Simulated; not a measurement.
The system is CuO (Tenorite).

```xyz
4
Lattice="2.3418 -1.7113 0.0000 2.3418 1.7113 0.0000 -0.8500 0.0000 5.0579" Properties=species:S:1:pos:R:3 pbc="T T T"
Cu    0.7459   -0.8557    2.5289
Cu    1.1709    0.8557    0.0000
O     1.7043    0.2793    3.7934
O     2.1293   -0.2793    1.2645
```

| Quantity | Value |
| --- | --- |
| Program | unnamed code |
| Task | relaxation of cell and atoms |
| Functional | RPBE |
| Potentials or basis | built-in PAW |
| Cutoff | 420 eV (not typed: the program's choice for these potentials) |
| k mesh | 10 × 10 × 5 |
| Occupations | fermi-dirac, width 0.05 eV |
| Spin | no spin polarisation |

At the start: volume 10.13 Å³/atom.

Question: How do energy, volume and symmetry change on relaxing?

Answer: It ends after 22 steps and the volume is 11.61 Å³/atom (+14.6 %); space group P4_2/mmc (No. 131, to 0.05 Å).

Step by step:
| step | energy change (eV) | largest force (eV/Å) | volume (Å³) |
| --- | --- | --- | --- |
| 1 | 0.0000 | 0.1913 | 40.54 |
| 2 | -0.1171 | 0.2131 | 42.69 |
| 3 | -0.1719 | 0.1135 | 44.84 |
| 4 | -0.1829 | 0.0172 | 44.76 |
| 5 | -0.1895 | 0.0184 | 45.13 |
| 6 | -0.1910 | 0.0036 | 44.97 |
| 7 | -0.1910 | 0.0002 | 44.99 |
| 8 | -0.2505 | 0.0017 | 44.99 |
| 9 | -0.2765 | 0.0062 | 45.75 |
| 10 | -0.2837 | 0.0247 | 46.26 |
| 11 | -0.2848 | 0.0004 | 46.17 |
| 12 | -0.2847 | 0.0001 | 46.20 |
| 13 | -0.2996 | 0.0018 | 46.20 |
| 14 | -0.3036 | 0.0046 | 46.29 |
| 15 | -0.3039 | 0.0016 | 46.46 |
| 16 | -0.3041 | 0.0002 | 46.42 |
| 17 | -0.3061 | 0.0003 | 46.42 |
| 18 | -0.3064 | 0.0001 | 46.44 |
| 19 | -0.3064 | 0.0002 | 46.44 |
| 20 | -0.3067 | 0.0002 | 46.44 |
| 21 | -0.3067 | 0.0002 | 46.45 |
| 22 | -0.3067 | 0.0002 | 46.45 |

Final structure:
```
Cu O
1.0
     2.11013   -2.11325    0.16583
     2.11013    2.11325    0.16583
    -0.40776    0.00000    5.17584
Cu O
2 2
Direct
  0.50000 0.00000 0.50000
  0.00000 0.50000 0.00000
  0.49994 0.50006 0.75000
  0.50006 0.49994 0.25000
```

Caveat: the plane-wave basis is chosen anew once the cell has moved, so the energies of steps on either side of that aren't comparable; the pressure holds a Pulay correction of +0.6 GPa for the finite cutoff; the volume moved by +15 % from the deposited cell, more than functionals usually miss; the run has no spin polarisation; the PAW data sets come from PBE, with cores solved anew for the run's functional, which leaves a small shift of forces and pressure.

Timing: the RPBE cell relaxation behind this (4 atoms in its input) took 3.9 min of wall time on 2 threads of Intel Xeon at 2.5 GHz (Skylake/Cascade Lake), with a peak memory of 0.49 GiB. The command was `dft run input.yaml --threads 2 --pin off --max-ram 5632MiB --backend cpu --events-out ev --progress --plain --runs-dir out`. The host was shared, and the program was a development build.
